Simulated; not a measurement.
The system is Hf.

```
Hf
1.0
     0.00000    2.22000    2.22000
     2.22000    0.00000    2.22000
     2.22000    2.22000    0.00000
Hf
1
Cartesian
  0.0000 0.0000 0.0000
```

This isn't the form of Hf at room conditions, which is hcp.

Base run:

```yaml
Program: an electronic-structure code
Functional: LDA
Potentials_or_basis: all-electron LAPW, scalar-relativistic
Cutoff: 211 eV
Density_cutoff: 846 eV
Basis_error_allowed: 0.001 eV/atom
k_mesh: 10 × 10 × 10
Occupations: fermi-dirac, width 0.05 eV
Spin: no spin polarisation
```

Its results: pressure -5.7 GPa.

Task: After a change of settings the same cell gave: pressure -1.8 GPa. Which change was it?
A. functional from LDA to PBEsol; potentials or basis from all-electron LAPW, scalar-relativistic to all-electron LAPW, non-relativistic
B. functional from LDA to PBEsol; occupations from fermi-dirac, width 0.05 eV to gaussian, width 0.02 eV
C. functional from LDA to r2SCAN

Result: B.

Not every run made on this cell is shown here.

Cost: 8 timed runs behind this needed 4.5 to 20 s of wall time each (median 8.5 s), on one thread of various AMD EPYC, Arm Neoverse and Intel Xeon processors. The hosts were shared with other jobs. The program was a development build.
